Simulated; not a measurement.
# MgSe: the effect of functional

The system is MgSe.

```
Se Mg
1.0
     0.00000    2.92880    2.92880
     2.92880    0.00000    2.92880
     2.92880    2.92880    0.00000
Se Mg
1 1
Direct
  0.75000 0.75000 0.75000
  0.00000 0.00000 0.00000
```

The cell comes from a database or a generator and needn't be the stable form of this composition.

The cell isn't the ideal one: volume scaled by 0.96.

Alike in all runs:

```yaml
Program: an electronic-structure code
Task: single point
Potentials_or_basis: built-in PAW
k_mesh: 8 × 8 × 8
Occupations: fermi-dirac, width 0.05 eV
Spin: no spin polarisation
```

```tsv
functional	cutoff	gap on the mesh (eV)	pressure (GPa)
LDA	420 eV (not typed: the program's choice for these potentials)	2.58	0.4
PBEsol	420 eV (not typed: the program's choice for these potentials)	?	?
r2SCAN	500 eV (not typed: the program's choice for these potentials)	3.55	2.5
```

What does the run with functional PBEsol give?

gap on the mesh 2.69 eV; pressure 2.1 GPa.

Caveats: the PAW data sets come from PBE, with cores solved anew for the run's functional, which leaves a small shift of forces and pressure.

A k mesh can miss the band edges.

Wall times with 2 atoms in the input: LDA single point, 1.3 s; PBEsol single point, 1.5 s; r2SCAN single point, 3.6 s. They ran on 2 threads of Intel Xeon at 2.7 GHz. Each time covers all that its run computed. The hosts were shared, so the times are rough. The program was a development build.
